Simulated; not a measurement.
AlNi:

```
Ni Al
1.0
     2.88100    0.00000    0.00000
     0.00000    2.88100    0.00000
     0.00000    0.00000    2.88100
Ni Al
1 1
Direct
  0.50000 0.50000 0.50000
  0.00000 0.00000 0.00000
```

Base run:

- Program: an electronic-structure code
- Functional: r2SCAN
- Potentials or basis: all-electron LAPW, scalar-relativistic
- Cutoff: 255 eV (chosen from the basis error)
- Basis error allowed: 0.001 eV/atom
- k mesh: 9 × 9 × 9
- Occupations: gaussian, width 0.01 eV
- Spin: collinear spin, ferromagnetic start
- Starting moments: [1.0, 0.0] μB
- Hubbard terms: Ni d U = 7 eV

Its results: pressure -4.6 GPa; net moment 0.00 μB per cell.

The run is repeated on the same cell with these changes: occupations from gaussian, width 0.01 eV to fermi-dirac, width 0.05 eV; hubbard terms from Ni d U = 7 eV to none. What comes out?

Pressure -3.1 GPa; net moment 0.00 μB per cell.

Caveats: the starting moments weren't kept; the magnetic state may not be the lowest (some runs); U is the effective U less J, on atomic orbitals that reach past the spheres (some runs); the U is typed as a test and isn't derived for this compound (some runs).

Wall-clock times with 2 atoms in the input: r2SCAN band structure, 16 s; r2SCAN+U band structure, 50 s. They ran on 2 threads of Arm Neoverse V2. Each time covers all that its run computed. The hosts were shared, so the times are rough. The program was a development build.
